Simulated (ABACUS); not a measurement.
SiC (Moissanite 3C):

```
CELL_PARAMETERS angstrom
-2.17900 0.00000 2.17900
0.00000 2.17900 2.17900
-2.17900 2.17900 0.00000
ATOMIC_POSITIONS crystal
Si 0.00000 0.00000 0.00000
C 0.25000 0.25000 0.25000
```

Base run:

- Program: ABACUS 3.10.1
- Functional: HCTH407
- Potentials or basis: unnamed-code NC PBE
- Cutoff: 1116 eV
- Density cutoff: 4463 eV
- Basis: plane waves
- k mesh: 8 × 8 × 8
- Occupations: fermi-dirac, width 0.05 eV
- Spin: no spin polarisation

Its results: band gap on the k mesh 1.74 eV, indirect (least direct gap 4.89 eV); pressure -1.3 GPa.

The run is repeated on the same cell with these changes: functional from HCTH407 to WC; potentials or basis from unnamed-code NC PBE to SG15 ONCV 1.2 PBE. What comes out?

Band gap on the k mesh 1.27 eV, indirect (least direct gap 4.44 eV); pressure 2.4 GPa.

Caveats: the potentials were made for another functional, which shifts forces and pressure.

A k mesh can miss the band edges.

Not every run made on this cell is shown here.

Wall-clock times with 2 atoms in the input: WC band structure, 3.6 s on 4 MPI ranks of Intel Xeon Platinum 8488C (Sapphire Rapids); HCTH407 band structure, 5.7 s on 4 MPI ranks of Intel Xeon Platinum 8259CL (Skylake/Cascade Lake). Each time covers all that its run computed. The hosts were shared with other jobs.
